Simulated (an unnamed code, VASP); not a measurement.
One calculation of MoSe2, two programs

```xyz
6
Lattice="3.2880 0.0000 0.0000 -1.6440 2.8475 0.0000 0.0000 0.0000 12.9000" Properties=species:S:1:pos:R:3 pbc="T T T"
Mo    1.6440    0.9492    9.6750
Mo    0.0000    1.8983    3.2250
Se    1.6440    0.9492    4.8375
Se    0.0000    1.8983   11.2875
Se    1.6440    0.9492    1.6125
Se    0.0000    1.8983    8.0625
```

Alike in both runs: task relaxation of cell and atoms; functional PBEsol; k mesh 9 × 9 × 2; occupations fermi-dirac, width 0.05 eV; no spin polarisation.

```csv
,VASP,unnamed code
version,VASP 6.6.1,unnamed code
potentials or method,"VASP PAW PBE potentials, release 64 (Mo_sv, Se)",unnamed-code PAW
plane-wave cutoff (eV),600,420
valence electrons in the cell,52,92
```

VASP gave:

```
relaxed volume (Å³/atom)                                     : 20.31
relaxed cell length with the largest relative difference (Å) : 13.144
energy change over the relaxation (meV/atom)                 : -14
```

Question: Estimate the unnamed code's values.

Answer: Relaxed volume (Å³/atom): 20.22; relaxed cell length with the largest relative difference (Å): 13.112; energy change over the relaxation (meV/atom): -13.

The two sets of potentials don't hold the same shells in valence.

Caveats: this functional lacks dispersion, which binds the layers, so the pressure and a relaxed spacing across them are unreliable; the PAW data sets were made with another functional, which shifts forces and pressure a little (VASP); an odd mesh through Γ misses points on the zone boundary, where band edges often lie (VASP); odd divisions of the mesh miss points on the zone boundary, where band edges often lie, so the gap on the mesh can be too wide (unnamed code); the plane-wave basis is chosen anew once the cell has moved, so the energies of steps on either side of that aren't comparable (unnamed code); the PAW data sets come from PBE, with cores solved anew for the run's functional, which leaves a small shift of forces and pressure (unnamed code). PBEsol gaps usually lie below the measured ones, often by a third to a half.

How long it took:

|  | VASP | unnamed code |
| --- | --- | --- |
| wall time | not given | 44 s |
| run on | 1 core | 2 threads |
| processor | AMD EPYC 9R45 (Zen 5) | Intel Xeon at 2.5 GHz (Skylake/Cascade Lake) |
| launch command | `mpirun -np 1 vasp_std > vasp.out` | `dft run input.yaml --threads 2 --pin off --max-ram 5632MiB --backend cpu --events-out ev --progress --plain --runs-dir out` |

Each time is that of a single run on a shared host, so it is rough. The unnamed code's time covers its whole relaxation, of 5 steps. The unnamed code was a development build.
